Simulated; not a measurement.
**BCl$_{3}$: reading a single point**

```
Cl B
1.0
     6.14947    0.00000    0.00000
    -3.07474    5.32560    0.00000
     0.00000    0.00000    6.62484
Cl B
6 2
Direct
  0.04550 0.37630 0.25000
  0.66920 0.04550 0.75000
  0.62370 0.66920 0.25000
  0.95450 0.62370 0.75000
  0.33080 0.95450 0.25000
  0.37630 0.33080 0.75000
  0.33330 0.66670 0.25000
  0.66660 0.33330 0.75000
```

Method: r2SCAN, no spin polarisation; PAW, plane waves to 500 eV, 6×6×4 Γ-centred mesh, fermi-dirac occupations (width 0.0129 eV), atoms fixed.

Charges: Bader charges in e: B +2.07, Cl -0.69. In the mean B gives up most and Cl takes most.
Formation energy: -1.11 eV an atom against the elements' usual phases (free molecules for gases, crystals otherwise, with no correction for O₂ or N₂), so it is bound against them; other compounds may still compete. Relaxing would lower it.
Electronic structure: The gap is 4.84 eV, indirect (the least direct gap found is 5.23 eV).
Band edges: Within 0.7 eV of the edges, the states project mainly on Cl p (100 %) below the gap and on B p (65 %) and Cl p (27 %) above it.
Stress: The pressure is -2.4 GPa (compression positive), so with the atoms held at these fractions the cell would first shrink; the forces are large, so a full relaxation may end otherwise. The principal stresses -3.7, -3.7, 0.2 GPa differ, so its shape would change too.
Forces: The largest is on Cl5 (and as large on other atoms): 0.98 eV/Å, components (0.47, -0.86, 0.00). It makes 2° with the line to a nearest neighbour, B7 at 1.78 Å, pointing towards it.

Origin: a database entry at a rescaled volume.

It took 2.4 min on 1 thread of Intel(R) Xeon(R) Platinum 8259CL CPU @ 2.50GHz (Skylake/Cascade Lake), with other jobs on the host, peak memory 0.97 GiB, starting from a saved density. The time holds forces, stress, Bader, DOS, bands, ELF.
